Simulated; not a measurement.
## HfO2: the effect of functional

HfO2:

```
Hf O
1.0
     0.00000    2.57444    2.57444
     2.57444    0.00000    2.57444
     2.57444    2.57444    0.00000
Hf O
1 2
Direct
  0.00000 0.00000 0.00000
  0.75000 0.75000 0.75000
  0.25000 0.25000 0.25000
```

Measurements of this composition are mostly on another form, of space group No. 14.

The cell isn't the ideal one: volume scaled by 1.02.

Alike in all runs:

```yaml
Program: an electronic-structure code
Task: single point
Potentials_or_basis: all-electron LAPW, scalar-relativistic
Basis_error_allowed: 0.002 eV/atom
k_mesh: 9 × 9 × 9
Occupations: fermi-dirac, width 0.05 eV
Spin: no spin polarisation
```

Task: One run gave: gap on the mesh 4.25 eV; pressure -13.0 GPa. Which functional did it use?
A. PBEsol
B. LDA
C. r2SCAN

Result: C.

```tsv
functional	cutoff	gap on the mesh (eV)	pressure (GPa)
LDA	337 eV (chosen from the basis error)	3.56	-20.5
PBEsol	338 eV (chosen from the basis error)	3.64	-14.4
r2SCAN	338 eV (chosen from the basis error)	4.25	-13.0
```

Caveats: spin-orbit coupling is left out, which moves the levels of the heavy elements; an odd mesh through Γ misses points on the zone boundary, where band edges often lie.

Wall times with 3 atoms in the input: LDA single point, 7.3 s; PBEsol single point, 7.5 s; r2SCAN single point, 9.2 s. They ran on 2 threads of Arm Neoverse V2. Each time covers all that its run computed. The hosts were shared, and the program was a development build.
